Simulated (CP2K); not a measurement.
The system is SiO2.

```xyz
6
Lattice="4.2332 0.0000 0.0000 0.0000 4.2332 0.0000 0.0000 0.0000 2.6935" Properties=species:S:1:pos:R:3 pbc="T T T"
Si    0.0000    0.0000    0.0000
Si    2.1166    2.1166    1.3467
O     3.4155    0.8177    1.3467
O     1.2989    1.2989    0.0000
O     0.8177    3.4155    1.3467
O     2.9343    2.9343    0.0000
```

The cell comes from a database or a generator and needn't be the stable form of this composition.

Program: CP2K 2026.2. Alike in all runs: no spin polarisation; cell as given; k mesh 6 × 6 × 10.

Q: Order these runs on this cell by their pressure, lowest first.
A. level LDA; potentials or basis GTH_POTENTIALS Si GTH-PADE-q4, O GTH-PADE-q6; TZVP-MOLOPT-PBE-GTH basis; smearing fermi-dirac 0.1 eV; EPS_DEFAULT 1.0E-10; NGRIDS 5; points a segment of the path (NPOINTS) 10; bands added on the path 2; CUTOFF of the grids 600 Ry
B. level PBEsol; potentials or basis POTENTIAL_UZH Si GTH-PBE-q4, O GTH-PBE-q6; TZVP-MOLOPT-PBE-GTH basis; smearing fermi-dirac 0.05 eV; EPS_DEFAULT 1.0E-10; NGRIDS 4; CUTOFF of the grids 600 Ry
C. level r2SCAN; potentials or basis POTENTIAL_UZH Si GTH-SCAN-q4, O GTH-SCAN-q6; TZVP-MOLOPT-SCAN-GTH basis; smearing fermi-dirac 0.1 eV; EPS_DEFAULT 1.0E-9; NGRIDS 4; points a segment of the path (NPOINTS) 8; bands added on the path 6; CUTOFF of the grids 850 Ry

A: A (-13.9 GPa), C (-9.4 GPa), B (-3.4 GPa).

Caveats: the basis of atomic orbitals isn't converged, which shifts pressures, moduli and gaps; the potentials were made for another functional, which shifts forces and pressure (some runs).

Not every run made on this cell is shown here.

Wall-clock times with 6 atoms in the input: LDA band structure, 23 s; PBEsol single point, 25 s; r2SCAN band structure, 32 s. They ran on 4 MPI ranks of Arm Neoverse V2. Launch command of the longest: `OMP_NUM_THREADS=1 mpirun -n 4 cp2k.psmp -i sio2_bands.inp -o sio2_bands.out`. This isn't a like-for-like benchmark. The hosts were shared with other jobs.
